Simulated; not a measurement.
## Band structure of GdIn

```yaml
crystal:
  lattice:
    - [3.79966, 0.00000, 0.00000]
    - [0.00000, 3.79966, 0.00000]
    - [0.00000, 0.00000, 3.79966]
  atoms:
    - { symbol: Gd, position: [0.00000, 0.00000, 0.00000] }
    - { symbol: In, position: [0.50000, 0.50000, 0.50000] }
```

Atoms are numbered in the order listed.

The cell is the one relaxed in the Materials Project (mp-21005), not relaxed further here; entries there can be hypothetical.

Where the f shell is localised, expect the real compound to differ from this run without U.

The magnetic state is the one reached from the start moments; no search over orders was made, so it needn't be the ground state.

Spin–orbit coupling is left out, though it moves levels of the heavy atoms by tenths of an eV or more.

Computed with an electronic-structure code, DFT, PBEsol, all-electron LAPW, scalar-relativistic.

Sampling and basis: a Γ-centred 9×9×9 k mesh, Fermi–Dirac smearing of 0.05 eV, basis error target 1 meV/atom, spin-polarised from start moments Gd1 7 μB, ending with a cell moment of 7.20 μB.

Points in fractions of the reciprocal vectors of this cell: Γ (0, 0, 0), X (0, 0.5, 0), M (0.5, 0.5, 0), R (0.5, 0.5, 0.5). The path joins them by straight lines in the order Γ–X–M–Γ–R–X–R–M; legs that retrace an earlier one aren't tabulated. Energies are in eV from the Fermi level.

**Question.** Metal or insulator at this level of theory?

**Answer.** No gap opens: metallic or semimetallic.

**Question.** Tabulate bands 29 to 34 of the spin-up channel, counted from the lowest band of the run, along the path.

**Answer.** 
```
k (1/Å)  point  band 29  band 30  band 31  band 32  band 33  band 34
   0.00      Γ    -4.61    -0.67    -0.67     3.13     3.13     3.13
   0.21           -4.61    -0.82    -0.62     2.14     2.14     2.52
   0.41           -4.61    -1.73    -0.47     1.24     1.24     2.53
   0.62           -4.61    -3.17    -0.31     0.66     0.66     3.47
   0.83      X    -4.61    -4.16    -0.24     0.46     0.46     3.48
   1.03           -4.62    -3.89    -0.09     0.17     0.62     3.18
   1.24           -4.62    -3.17    -0.44     0.19     1.06     2.61
   1.45           -4.61    -2.14    -0.98     0.00     1.66     2.15
   1.65      M    -4.61    -1.20    -1.20    -0.70     1.99     1.99
   1.95           -4.62    -2.17    -1.12     0.31     1.57     2.15
   2.24           -4.62    -1.67    -0.94     0.52     1.32     2.60
   2.53           -4.61    -0.76    -0.71     1.17     1.88     3.15
   2.82      Γ    -4.61    -0.67    -0.67     3.13     3.13     3.13
   3.18           -4.61    -0.70    -0.70     0.64     2.02     2.02
   3.54           -4.63    -1.09    -1.09    -0.32     1.35     1.35
   3.90           -4.25    -2.12    -2.12     0.03     2.17     2.43
   4.25      R    -2.61    -2.61    -2.61    -2.38     4.01     4.01
   4.55           -4.00    -2.35    -2.27    -0.29     2.22     2.49
   4.84           -4.54    -2.57    -1.36     1.03     1.51     1.62
   5.13           -4.61    -3.65    -0.19     0.09     0.88     2.78
   5.42      X    -4.61    -4.16    -0.24     0.46     0.46     3.48
   6.59      R    -2.61    -2.61    -2.61    -2.38     4.01     4.01
   6.80           -3.65    -2.45    -2.45    -0.98     2.42     3.70
   7.01           -4.36    -2.01    -2.01     0.77     0.84     3.01
   7.21           -4.61    -1.47    -1.47    -0.32     2.31     2.31
   7.42      M    -4.61    -1.20    -1.20    -0.70     1.99     1.99
```

Timing: the run behind this (2 atoms in its input) took 51 s of wall time on one thread (processor not recorded). The program was a development build.
